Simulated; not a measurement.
## Stiffness of compounds in space group Fm-3m

The calculation used DFT, r2SCAN, all-electron LAPW, scalar-relativistic.

All compounds have space group Fm-3m with 2 atoms in the primitive cell. V0, B0 and B0′ come from third-order Birch–Murnaghan fits to pressures at five volumes, with shape and internal coordinates held; prototypes and MP cells needn't be known phases. No run is spin-polarised.

Spin–orbit coupling is left out, though it moves levels of the heavy atoms by tenths of an eV or more.

LiBr: Li 4a (0.000 0.000 0.000), Br 4b (0.500 0.000 0.000); MP-relaxed cell mp-23259; 10×10×10 mesh, smearing 0.03 eV; no spin
LaN: La 4a (0.000 0.000 0.000), N 4b (0.500 0.000 0.000); MP-relaxed cell mp-256; 12×12×12 mesh, smearing 0.05 eV; no spin
LuTe: Lu 4a (0.000 0.000 0.000), Te 4b (0.500 0.000 0.000); MP-relaxed cell mp-1254; 12×12×12 mesh, smearing 0.08 eV; no spin
LaP: La 4a (0.000 0.000 0.000), P 4b (0.500 0.000 0.000); MP-relaxed cell mp-2384; 12×12×12 mesh, smearing 0.05 eV; no spin
InTe: In 4a (0.000 0.000 0.000), Te 4b (0.500 0.000 0.000); MP-relaxed cell mp-2597; 9×9×9 mesh, smearing 0.08 eV; no spin
AgCl: Ag 4a (0.000 0.000 0.000), Cl 4b (0.500 0.000 0.000); MP-relaxed cell mp-22922; 9×9×9 mesh, smearing 0.01 eV; no spin

(1) Order the compounds by bulk modulus, lowest first.
A. LaN
B. LiBr
C. LaP
D. InTe
E. AgCl
F. LuTe

Results:

(1) B (28 GPa), D (46 GPa), E (50 GPa), F (71 GPa), C (76 GPa), A (130 GPa).

Time and hardware: 30 timed runs behind this (inputs of 2 atoms) took 5.9 to 51 s of wall time each (median 15 s), on one thread of Arm Neoverse V1 or Arm Neoverse V2 (where recorded). Launch command of the longest: `dft run input.yaml --threads 1 --pin off --max-ram 2048MiB --backend cpu --events-out ev --progress --plain --runs-dir out`. Some hosts were shared, and the program was a development build.
